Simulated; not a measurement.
Does relaxation matter for the field gradients of Si₃N₄?

Start: a structure deposited in the COD, atoms as given.

```
Si N
1.0
     7.76500    0.00000    0.00000
    -3.88250    6.72469    0.00000
     0.00000    0.00000    5.62750
Si N
12 16
Direct
  0.51060 0.08150 0.19040
  0.91850 0.42910 0.19040
  0.57090 0.48940 0.19040
  0.08150 0.51060 0.69040
  0.42910 0.91850 0.69040
  0.48940 0.57090 0.69040
  0.16580 0.25200 0.98320
  0.74800 0.91380 0.98320
  0.08620 0.83420 0.98320
  0.25200 0.16580 0.48320
  0.91380 0.74800 0.48320
  0.83420 0.08620 0.48320
  0.00000 0.00000 0.97100
  0.00000 0.00000 0.47100
  0.33333 0.66667 0.63400
  0.66667 0.33333 0.13400
  0.34880 0.96170 0.97800
  0.03830 0.38710 0.97800
  0.61290 0.65120 0.97800
  0.96170 0.34880 0.47800
  0.38710 0.03830 0.47800
  0.65120 0.61290 0.47800
  0.30920 0.35460 0.23000
  0.64540 0.95460 0.23000
  0.04540 0.69080 0.23000
  0.35460 0.30920 0.73000
  0.95460 0.64540 0.73000
  0.69080 0.04540 0.73000
```

Atoms are numbered from 1 in the order listed; like atoms form one site, named after its first atom.

The numbers come from a DFT calculation (PBE, plane waves and PAW, scalar-relativistic, 420 eV cutoff, Γ-centred 4×4×5 k-points, Fermi–Dirac smearing 0.02 eV).

The largest force at the start is 4.4 eV/Å. Relaxing the ions at fixed cell moves them by 0.343 Å at most (atom 28, N) and 0.166 Å rms. End positions:

```
CELL_PARAMETERS angstrom
7.76500 0.00000 0.00000
-3.88250 6.72469 0.00000
0.00000 0.00000 5.62750
ATOMIC_POSITIONS crystal
Si 0.51191 0.08239 0.19251
Si 0.91761 0.42952 0.19251
Si 0.57048 0.48809 0.19251
Si 0.08239 0.51191 0.69251
Si 0.42952 0.91761 0.69251
Si 0.48809 0.57048 0.69251
Si 0.16762 0.25357 0.98576
Si 0.74643 0.91405 0.98576
Si 0.08595 0.83238 0.98576
Si 0.25357 0.16762 0.48576
Si 0.91405 0.74643 0.48576
Si 0.83238 0.08595 0.48576
N 0.00000 0.00000 0.98672
N 0.00000 0.00000 0.48672
N 0.33333 0.66667 0.63412
N 0.66667 0.33333 0.13412
N 0.34417 0.95433 0.96546
N 0.04567 0.38983 0.96546
N 0.61017 0.65583 0.96546
N 0.95433 0.34417 0.46546
N 0.38983 0.04567 0.46546
N 0.65583 0.61017 0.46546
N 0.31867 0.31597 0.23259
N 0.68403 0.00270 0.23259
N 0.99730 0.68133 0.23259
N 0.31597 0.31867 0.73259
N 0.00270 0.68403 0.73259
N 0.68133 0.99730 0.73259
```

| site | atom | moved (Å) | first shell before | first shell after | V_zz before (10²¹ V/m²) | η before |
| --- | --- | --- | --- | --- | --- | --- |
| Si1 | 1 | 0.015 | 4 N at 1.64–1.82 Å | 4 N at 1.73–1.75 Å | 3.34 | 0.98 |
| Si7 | 7 | 0.020 | 4 N at 1.71–1.93 Å | 4 N at 1.72–1.74 Å | -3.45 | 0.91 |
| N13 | 13 | 0.088 | 3 Si at 1.72 Å | 3 Si at 1.73 Å | -5.00 | 0.00 |
| N15 | 15 | 0.001 | 3 Si at 1.74 Å | 3 Si at 1.73 Å | -4.49 | 0.00 |
| N17 | 17 | 0.087 | 3 Si at 1.64–1.82 Å | 3 Si at 1.74–1.75 Å | -5.53 | 0.21 |
| N23 | 23 | 0.343 | 3 Si at 1.71–1.93 Å | 3 Si at 1.72–1.75 Å | -3.32 | 0.47 |

Problem. What are V_zz and η after the relaxation?

Solution. 

| site | atom | V_zz after | η after | change of V_zz |
| --- | --- | --- | --- | --- |
| Si1 | 1 | 1.55 | 0.98 | -1.79 |
| Si7 | 7 | 0.88 | 0.73 | – |
| N13 | 13 | -5.52 | 0.00 | -0.52 |
| N15 | 15 | -3.81 | 0.00 | +0.68 |
| N17 | 17 | -4.57 | 0.12 | +0.96 |
| N23 | 23 | -4.41 | 0.11 | -1.09 |

The largest change of V_zz along a kept axis is on Si1, from 3.34 to 1.55. The whole tensor moves most on Si7, by 3.14 along its most changed direction. In per cent, |V_zz| changes by -53 on Si, -17 to +33 on N (all sites that start above 0.5, bar those whose gradient vanishes or changes sign or whose main axis turns by over 40°). Where |V_zz| stays above 0.1 and the axes keep their order, η moves most on N23, from 0.47 to 0.11. On Si7 the largest principal value lies along another axis in the second run, so the two V_zz can't be compared directly. Forces this large mark an entry whose positions are poorly determined or wrongly transcribed.

Before: The database positions are far from the calculated equilibrium, so these values describe the entry as written and may be far from the real compound's.
After: The database positions were far from equilibrium, so the relaxed structure may not be the compound's real one.

Run times: of two timed runs behind this (inputs of 28 atoms), the shorter needed 31 s of wall time and the longer 79 s, on one thread of Intel Xeon 6975P-C (Granite Rapids). Launch command: `dft run input.yaml --threads 1 --pin off --max-ram 3072MiB --backend cpu --events-out ev --progress --plain --runs-dir out`. The hosts were shared, so the times are rough. The program was a development build.
